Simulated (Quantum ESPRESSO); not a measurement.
**YNi5 under changes of volume**

One of the cells (13.681 Å³/atom); the others are scaled copies at fixed shape and fractional positions:

```
Y Ni
1.0
     4.88000    0.00000    0.00000
    -2.44000    4.22620    0.00000
     0.00000    0.00000    3.98000
Y Ni
1 5
Direct
  0.00000 0.00000 0.00000
  0.66667 0.33333 0.00000
  0.33333 0.66667 0.00000
  0.00000 0.50000 0.50000
  0.50000 0.50000 0.50000
  0.50000 0.00000 0.50000
```

- Program: Quantum ESPRESSO 7.5
- Functional: LDA
- Potentials or basis: GBRV 1.5 LDA
- Cutoff: 612 eV
- Density cutoff: 4898 eV
- k mesh: 4 × 4 × 5
- Occupations: fermi-dirac, width 0.05 eV
- Spin: collinear spin, ferromagnetic start
- Starting moments: [0.0, 1.0, 1.0, 1.0, 1.0, 1.0] μB

```tsv
volume (Å³/atom)	energy over the lowest point (meV/atom)	pressure (GPa)	moment (μB per cell)
12.860	0.00	-4.4	0.01
13.133	10.12	-7.8	0.05
13.407	25.62	-10.8	0.34
13.681	45.86	-13.4	0.70
13.954	70.04	-15.6	1.22
14.228	97.80	-17.5	1.47
14.501	?	?	?
```

Task: What does the run at 14.501 Å³/atom give?

Result: Energy over the lowest point 128.74 meV/atom; pressure -19.3 GPa; moment 1.60 μB per cell.

Worked out: A Birch-Murnaghan fit of order 3 (a polynomial in V^(-2/3)) to the other rows has its minimum at 12.57 Å³/atom, just outside them, with B0 = V·E''(V) = 194 GPa and B' = 5.4 at fixed shape and positions, which overstates the stiffness. It gives 128.47 meV/atom at 14.501 Å³/atom, against the run's 128.74, and -dE/dV = -18.8 GPa, against -19.3. A parabola through the other rows of the moment, of slope 2.06 μB per Å³/atom there, extrapolates to 2.08 μB, against the run's 1.60.

Energies are extrapolated to zero smearing.

Caveats: all runs use coarse meshes.

Time and hardware: 7 timed runs behind this (LDA single point; inputs of 6 atoms) took 60 to 82 s of wall time each (median 65 s), on 2 MPI ranks of Intel Xeon 6975P-C (Granite Rapids). Launch command: `OMP_NUM_THREADS=1 mpirun -n 2 pw.x -nk 2 -in pw.in > pw.out`. The hosts were shared with other jobs, which can slow a run.
